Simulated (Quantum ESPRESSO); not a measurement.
Crystal: TaC.

```
Ta C
1.0
     0.00000    2.22300    2.22300
     2.22300    0.00000    2.22300
     2.22300    2.22300    0.00000
Ta C
1 1
Direct
  0.00000 0.00000 0.00000
  0.50000 0.50000 0.50000
```

Base run:

- Program: Quantum ESPRESSO 7.5
- Functional: PBE
- Potentials or basis: PseudoDojo 0.4.1 SR PBE standard
- Cutoff: 1116 eV
- Density cutoff: 4463 eV
- k mesh: 10 × 10 × 10
- Occupations: fermi-dirac, width 0.05 eV
- Spin: no spin polarisation

Its results: band gap on the k mesh none (metal or under the smearing width); pressure 6.4 GPa.

Q: After a change of settings the same cell gave: band gap on the k mesh none (metal or under the smearing width); pressure -9.3 GPa. Which change was it?
A. functional from PBE to PBEsol; potentials or basis from PseudoDojo 0.4.1 SR PBE standard to PseudoDojo 0.4.1 SR PBEsol standard
B. functional from PBE to LDA; potentials or basis from PseudoDojo 0.4.1 SR PBE standard to PseudoDojo 0.4.1 SR LDA standard
C. potentials or basis from PseudoDojo 0.4.1 SR PBE standard to PseudoDojo 0.4 FR PBE standard; spin from no spin polarisation to spin-orbit coupling, no magnetisation

A: B.

Caveats: spin-orbit coupling is left out, which moves the levels of the heavy elements.

Wall time of the runs with 2 atoms in the input: PBEsol band structure, 33 s; LDA band structure, 35 s; PBE band structure, 36 s; PBE band structure with spin-orbit coupling, 2.8 min. They ran on one thread of Arm Neoverse V2. The times give a sense of scale, and aren't a controlled comparison. The hosts were shared with other jobs, which can slow a run.
